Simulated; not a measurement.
A plane-wave DFT run (scalar-relativistic PAW potentials unless the input names others): input and command.

```yaml
crystal:
  lattice:
    - [0.0, 2.0042993044, 2.0042993044]
    - [2.0042993044, 0.0, 2.0042993044]
    - [2.0042993044, 2.0042993044, 0.0]
  atoms:
    - { symbol: Li, position: [0.0, 0.0, 0.0] }
    - { symbol: H, position: [0.5, 0.5, 0.5] }
kpoints:
  mp_grid: { grid: [10, 10, 10] }
hamiltonian:
  xc: r2scan
scf:
  occupations: { method: gaussian, width: 0.02 }
  mixing: { preconditioner: none }
output:
  forces: true
  eigenvalues: true
  stress: true
relax:
  adjacent_minimum: "off"
  f_tol: 0.01
  max_steps: 60
  cell: { stress_tol: 0.1 }
```

```bash
dft run input.yaml --threads 1 --pin off --max-ram 2560MiB --backend cpu --events-out ev --progress --plain --runs-dir out
```

Abridged log:
```
Pseudopotentials: kind: paw
Pseudopotential: Li, paw, valence charge 3, recommended cutoff 500 eV (meta_gga)
Pseudopotential: H, paw, valence charge 1, recommended cutoff 500 eV (meta_gga)
Functional definition: r2SCAN
Crystal: 2 atoms, lattice volume = 16.103 Å³
Basis set: ecut = 500 eV, 411 PW (Γ), exchange–correlation on 96×96×96 points (64 copies of the dense FFT grid, shifted against one another)
Bands: 6, of which v1, the nominal top of the filled ones, is band 2 counted from 1 (1 counted from 0)
Symmetry: 48 space group operations
Space group: Fm-3m (ITA 225), of the structure as read, at distance tolerance 2.5e-5 Å
k-points: 47 of 1000
Initial density: superposition of atomic densities (neutral atoms: chi_scale 0, normalization atom), corrected by the library's trained network
Initial wavefunctions: pseudopotential atomic-orbital guess
Functional: x = r2scan, c = r2scan; τ floored in thin density (d = 2e-4 eV/Å³)
SCF iter   1: F=—  HF=-221.976834 eV  |F-HF|=—  |Δ(HF+E_count)|=         —  Δρ=3.61e-3  dr2=1.54e-3  dr2_τ=2.13e-3  ethr=1.77e-3  ⟨swp⟩=5.7  Hψ=2373  notcnv=0
SCF iter   2: F=—  HF=-222.015591 eV  |F-HF|=—  |Δ(HF+E_count)|=   3.88e-2  Δρ=2.92e-3  dr2=1.37e-3  dr2_τ=9.99e-6  ethr=3.84e-5  ⟨swp⟩=3.0  Hψ=1079  notcnv=0
SCF iter   3: F=—  HF=-222.016160 eV  |F-HF|=—  |Δ(HF+E_count)|=   5.69e-4  Δρ=1.35e-3  dr2=2.50e-4  dr2_τ=5.42e-6  ethr=3.41e-5  ⟨swp⟩=2.0  Hψ=519  notcnv=0
SCF iter   4: F=—  HF=-222.016165 eV  |F-HF|=—  |Δ(HF+E_count)|=   4.33e-6  Δρ=3.98e-4  dr2=1.96e-5  dr2_τ=5.01e-7  ethr=6.26e-6  ⟨swp⟩=2.4  Hψ=487  notcnv=0
SCF iter   5: F=—  HF=-222.016165 eV  |F-HF|=—  |Δ(HF+E_count)|=   5.76e-7  Δρ=3.70e-5  dr2=2.29e-7  dr2_τ=1.69e-9  ethr=4.91e-7  ⟨swp⟩=2.0  Hψ=327  notcnv=0
SCF iter   6: F=-222.016165 eV  HF=-222.016165 eV  |F-HF|=6.09e-9  |Δ(HF+E_count)|=   6.28e-8  Δρ=1.24e-5  dr2=2.57e-8  dr2_τ=1.93e-10  ethr=2.50e-9  ⟨swp⟩=4.0  Hψ=1378  notcnv=0
SCF 1 converged in 6 iterations: F = -222.016165 eV  dr2 = 2.57e-8
relax step   1: F+E_penalty+E_count = -222.01616529 eV  Δ(F+E_penalty+E_count) = +0.000e0 eV  max|allowed force component| = 5.814e-31 eV/Å  Δτ_max = 0.0000 Å  P = -0.086 GPa  Ω = 16.103 Å³  (6 SCF iters, dr2 threshold 1.00e-7 eV, accepted)
Initial density: handed on by an earlier stage of this run
Initial wavefunctions: pseudopotential atomic-orbital guess (no wavefunctions were taken with the density)
SCF iter   1: F=—  HF=-222.016165 eV  |F-HF|=—  |Δ(HF+E_count)|=         —  Δρ=1.25e-5  dr2=2.58e-8  dr2_τ=1.94e-10  ethr=3.18e-7  ⟨swp⟩=1.9  Hψ=3025  notcnv=0
SCF iter   2: F=—  HF=-222.016165 eV  |F-HF|=—  |Δ(HF+E_count)|=   4.85e-7  Δρ=5.26e-6  dr2=4.72e-9  dr2_τ=3.73e-11  ethr=6.46e-10  ⟨swp⟩=2.0  Hψ=333  notcnv=0
SCF iter   3: F=-222.016165 eV  HF=-222.016165 eV  |F-HF|=3.90e-11  |Δ(HF+E_count)|=   1.48e-9  Δρ=6.89e-7  dr2=2.68e-11  dr2_τ=3.19e-12  ethr=2.00e-12  ⟨swp⟩=2.7  Hψ=881  notcnv=0
SCF 2 converged in 3 iterations: F = -222.016165 eV  dr2 = 2.68e-11
SCF converged after 3 iterations
Free energy (F): -222.016165 eV
Harris-Foulkes:  -222.016165 eV  (|F-HF|=3.90e-11)
Internal energy: -222.016165 eV  (E = F + TS)
E sigma→0 (E₀):  -222.016165 eV
Fermi energy:    2.257597 eV
--- Forces (eV/Å), atoms counted from 1 ---
  atom   1  Li     0.00000000     0.00000000     0.00000000
  atom   2  H      0.00000000     0.00000000     0.00000000
--- Stress (GPa, compression-positive) ---
       -0.085748       0.000000       0.000000
        0.000000      -0.085748       0.000000
        0.000000       0.000000      -0.085748
  P = ⅓ Tr σ = -0.0857 GPa (-0.857 kbar)
--- Relaxed structure (1 steps of the walk, 1 accepted, 1 SCFs on fresh bases) ---
  F+E_penalty+E_count = -222.01616529 eV   max|allowed force component| = 6.163e-31 eV/Å   (the final SCF, on the basis selected at the relaxed cell)
  cell:  # Å, volume = 16.1034 Å³
    - [0.0, 2.0042993044, 2.0042993044]
    - [2.0042993044, 0.0, 2.0042993044]
    - [2.0042993044, 2.0042993044, 0.0]
  atoms:
    - { symbol: Li, position: [0.0, 0.0, 0.0] }
    - { symbol: H, position: [0.5, 0.5, 0.5] }
```

Apart from outputs and empty bands, the input differs from a reference run on usual settings in hamiltonian.xc: "pbe" → "r2scan"; scf.mixing.preconditioner: not typed → "none"; basis.ecutwfc: 420 → not typed. The reference, at the same start, ended its own course with a relaxed volume of 8.05 Å³/atom, pressure -0.04 GPa, largest force 0.000 eV/Å, gap on the mesh 2.99 eV. This run converged in 9 SCF iterations over all its steps (reference: 9) with a total energy on another zero, a relaxed volume of 8.05 Å³/atom, pressure -0.09 GPa, largest force 0.000 eV/Å, gap on the mesh 3.63 eV.

It took 2.4 s on 1 thread of Arm Neoverse V1, with other jobs on the host, peak memory 0.26 GiB.